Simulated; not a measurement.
# NbRu: settings compared

The input file (plane waves):

```yaml
crystal:
  lattice:
    - [3.212754, 0.0, 0.0]
    - [0.0, 3.212754, 0.0]
    - [0.0, 0.0, 3.212754]
  atoms:
    - { symbol: Ru, position: [0.5, 0.5, 0.5] }
    - { symbol: Nb, position: [0.0, 0.0, 0.0] }
  symmetry: { tolerance: 0.0003 }
kpoints:
  mp_grid: { grid: [6, 6, 6], shift: [0, 0, 0] }
magnetization:
  spin_polarized: false
scf:
  occupations: { method: fermi_dirac }
hamiltonian:
  pseudopotentials: { kind: paw }
  xc: pbesol
basis:
  ecutwfc: 420
output:
  forces: true
  stress: true
  eigenvalues: true
```

Launch command:

```bash
dft run input.yaml --threads 1 --pin off --max-ram 2560MiB --backend cpu --events-out ev --progress --plain --runs-dir out
```

Origin of the cell: a database entry, scaled a little.

The smearing width isn't typed, so it takes its default of 0.1 eV.

Output of this run (shortened):

```
SCF iter   1: F=—  HF=-10312.183830 eV  Δρ=8.32e-3  dr2=2.44e-2
SCF iter   2: F=—  HF=-10312.181861 eV  Δρ=4.29e-3  dr2=6.90e-3
SCF iter   3: F=—  HF=-10312.180832 eV  Δρ=3.75e-4  dr2=4.59e-5
SCF iter   4: F=—  HF=-10312.180829 eV  Δρ=8.65e-5  dr2=1.61e-6
SCF iter   5: F=-10312.180829 eV  HF=-10312.180829 eV  Δρ=1.20e-5  dr2=6.04e-8
SCF iter   6: F=-10312.180829 eV  HF=-10312.180829 eV  Δρ=1.61e-6  dr2=5.38e-10
SCF 1 converged in 6 iterations: F = -10312.180829 eV  dr2 = 5.38e-10
SCF converged after 6 iterations
Free energy (F): -10312.180829 eV
Harris-Foulkes:  -10312.180829 eV  (|F-HF|=3.82e-10)
Internal energy: -10312.080795 eV  (E = F + TS)
E sigma→0 (E₀):  -10312.130812 eV
Entropy (-TS):   -0.100034 eV (-50.017 meV/atom)
Fermi energy:    19.633447 eV
--- Per-component energies (eV) ---
  E_band       = -173.491609
  E_kinetic    = 905.303476
  E_local      = -2143.584390  (includes V_loc(G=0)·N_el)
  E_nonlocal   = 465.227232
  E_hartree    = 689.969959
  E_xc         = -362.588096
  E_vxc        = -449.326718  (∫ρ·V_xc dr)
  E_paw        = -6416.908457  (= ΣΔE_a)
  E_vpaw       = -331.049995  (= ΣTr[D̂ρ^β])
  E_aug_tail   = -0.000193  (compensation charges beyond the density's cutoff)
  E_ewald      = -3449.942330
  E_core_change = 0.442005  (= ΣΔE_core)
  E_smearing   = -0.100034  (= −TS)
  Σ components = -10312.180829   (vs F -10312.180829, Δ=0.00e0)
--- Forces (eV/Å), atoms counted from 1 ---
  atom   1  Ru     0.000000    -0.000000     0.000000
  atom   2  Nb    -0.000000     0.000000    -0.000000
  max |Σ_I F_I| component: 0.0 eV/Å
--- Stress (GPa, compression-positive) ---
      -14.594337       0.000000       0.000000
        0.000000     -14.594337       0.000000
       -0.000000       0.000000     -14.594337
  P = ⅓ Tr σ = -14.5943 GPa (-145.943 kbar)
```

The same input was run again with these changes:

1. `scf.occupations.method` fermi_dirac → gaussian; `scf.occupations.width` default → 0.01
2. `scf.mixing.preconditioner` default → kerker; `kpoints.mp_grid.shift` [0, 0, 0] → [0.5, 0.5, 0.5]; `crystal.symmetry` { tolerance: 0.0003 } → { detect: false }
3. `hamiltonian.xc` pbesol → lda; `scf.eigensolver.kind` default → davidson
4. `kpoints.mp_grid.grid` [6, 6, 6] → [6, 5, 7]; `scf.max_iter` default → 100

| run | end | SCF iterations | P (GPa) | max force component (eV/Å) | moment (μB) | ΔE(σ→0) (meV/atom) |
| --- | --- | --- | --- | --- | --- | --- |
| base | converged | 6 | -14.59 | 0.000 | – | 0 |
| 1 | converged | 6 | -14.80 | 0.000 | – | 2.11 |
| 2 | converged | 6 | -14.95 | 0.000 | – | -2.84 |
| 3 | converged | 6 | -18.91 | 0.000 | – | – |
| 4 | converged | 6 | -15.02 | 0.000 | – | -10.77 |

Energies are compared only where functional, datasets, charge and starting cell are the same.

Not properties of the system: run 4 (a mesh that breaks the symmetry).

Caveats of the base run: no moments, though an odd count or open d shells may carry them; the k mesh is coarse if the cell is a metal.

Run 4: the k mesh keeps only part of the crystal's symmetry.

The base run ran for 0.66 s on 1 thread of AMD EPYC 9R45 96-Core Processor (Zen 5), with other jobs on the host, peak memory 0.36 GiB, from the program's own first density.
